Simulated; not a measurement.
Input and command of a calculation (plane waves; scalar-relativistic PAW potentials unless the input names others):

```yaml
crystal:
  lattice:
    - [3.8192509748, 0.0, 0.0]
    - [-1.9096254874, 3.3075683676, 0.0]
    - [0.0, 0.0, 6.5968460541]
  atoms:
    - { symbol: Mg, position: [0.0, 0.0, 0.0] }
    - { symbol: Br, position: [0.3333333333, 0.6666666667, 0.2278467453] }
    - { symbol: Br, position: [0.6666666667, 0.3333333333, 0.7721532547] }
basis:
  ecutwfc: 420
kpoints:
  mp_grid: { grid: [6, 6, 4] }
hamiltonian:
  xc: pbesol
  pseudopotentials: { kind: paw_fr }
scf:
  occupations: { method: fixed }
output:
  forces: true
  eigenvalues: true
  stress: true
magnetization:
  noncollinear: true
  spin_orbit: true
```

```bash
dft run input.yaml --threads 1 --pin off --max-ram 3072MiB --backend cpu --events-out ev --progress --plain --runs-dir out
```

Abridged log:
```
Pseudopotentials: kind: paw_fr
Pseudopotential: Mg, paw_fr, valence charge 10, recommended cutoff 420 eV (normal)#standard-fr
Pseudopotential: Br, paw_fr, valence charge 7, recommended cutoff 420 eV (normal)#standard-fr
Functional definition: PBEsol
non-collinear run that drives no moment, with spin-orbit: no starting moment large enough to seed its density (crystal.atoms[].spin), no starting occupations that ask for one, no magnetisation constraint and no magnetic field, so the semilocal B_xc is pinned to zero
Crystal: 3 atoms, lattice volume = 83.334 Å³
Basis set: ecut = 420 eV, 1631 PW (Γ), exchange–correlation on 54×54×90 points (8 copies of the dense FFT grid, shifted against one another)
Bands: 32, of which v1, the nominal top of the filled ones, is band 24 counted from 1 (23 counted from 0)
Symmetry: 12 space group operations + 12 with time reversal
Magnetic group: BNS 164.86 (UNI 1316), of the structure as read, at distance tolerance 4.4e-5 Å
k-points: 24 of 144
Projection manifold: j_resolved (fully-relativistic pseudo-atomic orbitals)
Initial density: superposition of atomic densities (chi_scale 0.1, normalization cell, long waves kept (reshape's long-wave potential 0.20 eV rms))
Initial wavefunctions: pseudopotential atomic-orbital guess
Functional: x = pbesol(κ = 0.804, μ = 0.12345679), c = pbesol(β = 0.046)
SCF iter   1: F=—  HF=-7391.137807 eV  |F-HF|=—  |Δ(HF+E_count)|=         —  Δρ=4.18e-2  dr2=2.82e0  dr2_m=0.00e0 (ungated) ethr=3.10e-3  |M|=0.00e0 ∫|m|=0.00e0 μB  |m|>n=0.0e0 m-floor=0.0e0 τ_xc=0.0e0  β_m=0.30  ⟨swp⟩=6.5  Hψ=1799  notcnv=0  defer=90
spin=Noncollinear: Resta preconditioning applied to the charge; magnetization (m_x, m_y, m_z) channels mix plain (no charge-response kernel on spin).
SCF iter   2: F=—  HF=-7390.542781 eV  |F-HF|=—  |Δ(HF+E_count)|=   5.95e-1  Δρ=2.64e-2  dr2=9.68e-1  dr2_m=0.00e0 (ungated) ethr=3.10e-3  |M|=0.00e0 ∫|m|=0.00e0 μB  |m|>n=0.0e0 m-floor=0.0e0 τ_xc=0.0e0  β_m=0.51  ⟨swp⟩=3.3  Hψ=711  notcnv=0  defer=90
SCF iter   3: F=—  HF=-7390.260777 eV  |F-HF|=—  |Δ(HF+E_count)|=   2.82e-1  Δρ=5.65e-3  dr2=2.71e-2  dr2_m=0.00e0 (ungated) ethr=3.10e-3  |M|=0.00e0 ∫|m|=0.00e0 μB  |m|>n=0.0e0 m-floor=0.0e0 τ_xc=0.0e0  β_m=0.75  ⟨swp⟩=3.5  Hψ=737  notcnv=0  defer=86
SCF iter   4: F=—  HF=-7390.259111 eV  |F-HF|=—  |Δ(HF+E_count)|=   1.67e-3  Δρ=8.00e-4  dr2=6.55e-4  dr2_m=0.00e0 (ungated) ethr=1.13e-4  |M|=0.00e0 ∫|m|=0.00e0 μB  |m|>n=0.0e0 m-floor=0.0e0 τ_xc=0.0e0  β_m=0.72  ⟨swp⟩=3.3  Hψ=799  notcnv=0  defer=96
SCF iter   5: F=—  HF=-7390.259287 eV  |F-HF|=—  |Δ(HF+E_count)|=   1.76e-4  Δρ=2.98e-4  dr2=8.82e-5  dr2_m=0.00e0 (ungated) ethr=2.73e-6  |M|=0.00e0 ∫|m|=0.00e0 μB  |m|>n=0.0e0 m-floor=0.0e0 τ_xc=0.0e0  β_m=0.86  ⟨swp⟩=2.1  Hψ=662  notcnv=0  defer=96
SCF iter   6: F=—  HF=-7390.259435 eV  |F-HF|=—  |Δ(HF+E_count)|=   1.49e-4  Δρ=6.09e-5  dr2=4.49e-6  dr2_m=0.00e0 (ungated) ethr=3.68e-7  |M|=0.00e0 ∫|m|=0.00e0 μB  |m|>n=0.0e0 m-floor=0.0e0 τ_xc=0.0e0  β_m=0.93  ⟨swp⟩=2.0  Hψ=577  notcnv=0  defer=96
SCF iter   7: F=—  HF=-7390.259452 eV  |F-HF|=—  |Δ(HF+E_count)|=   1.65e-5  Δρ=1.31e-5  dr2=4.65e-7  dr2_m=0.00e0 (ungated) ethr=1.87e-8  |M|=0.00e0 ∫|m|=0.00e0 μB  |m|>n=0.0e0 m-floor=0.0e0 τ_xc=0.0e0  β_m=0.97  ⟨swp⟩=2.0  Hψ=552  notcnv=0  defer=96
SCF iter   8: F=-7390.259453 eV  HF=-7390.259453 eV  |F-HF|=3.87e-8  |Δ(HF+E_count)|=   1.15e-6  Δρ=3.87e-6  dr2=1.73e-8  dr2_m=0.00e0 (ungated) ethr=4.17e-10  |M|=0.00e0 ∫|m|=0.00e0 μB  |m|>n=0.0e0 m-floor=0.0e0 τ_xc=0.0e0  ⟨swp⟩=15.8  Hψ=2594  notcnv=0
SCF 1 converged in 8 iterations: F = -7390.259453 eV  dr2 = 1.73e-8
SCF converged after 8 iterations
Magnetization: |M| = 0.0000 μB, M = (+0.0000, +0.0000, +0.0000) μB
Absolute magnetization: 0.0000 μB (∫|m|)
  site 0: m = (+0.0000, +0.0000, +0.0000) μB, |m| = 0.0000 μB  (R = 1.10 Å)
  site 1: m = (+0.0000, +0.0000, +0.0000) μB, |m| = 0.0000 μB  (R = 1.10 Å)
  site 2: m = (+0.0000, +0.0000, +0.0000) μB, |m| = 0.0000 μB  (R = 1.10 Å)
Free energy (F): -7390.259453 eV
Harris-Foulkes:  -7390.259453 eV  (|F-HF|=3.87e-8)
Internal energy: -7390.259453 eV  (E = F + TS)
E sigma→0 (E₀):  -7390.259453 eV
Fermi energy:    2.241519 eV
--- Forces (eV/Å), atoms counted from 1 ---
  atom   1  Mg     0.00000000     0.00000000     0.00000000
  atom   2  Br     0.00000000     0.00000000     0.00228520
  atom   3  Br     0.00000000     0.00000000    -0.00228520
--- Stress (GPa, compression-positive) ---
        0.011766       0.000000       0.000000
        0.000000       0.011766       0.000000
        0.000000       0.000000       0.017782
  P = ⅓ Tr σ = 0.0138 GPa (0.138 kbar)
```

Apart from outputs, empty bands and the relaxation, which only the reference makes, the input differs from a reference run on usual settings in hamiltonian.pseudopotentials: not typed → {"kind": "paw_fr"}; magnetization: not typed → {"noncollinear": true, "spin_orbit": true}. The reference, at the same geometry, ended its own course with pressure 0.00 GPa, largest force 0.000 eV/Å, gap on the mesh 4.41 eV. This run converged in 8 SCF iterations with a total energy on another zero (with these potentials totals step by a constant when spin–orbit coupling is switched, so their difference is no spin–orbit energy), pressure 0.01 GPa, largest force 0.002 eV/Å, gap on the mesh 4.23 eV.

It took 6.6 s on 1 thread of Intel(R) Xeon(R) Platinum 8375C CPU @ 2.90GHz (Ice Lake) (shared host), peak memory 0.49 GiB.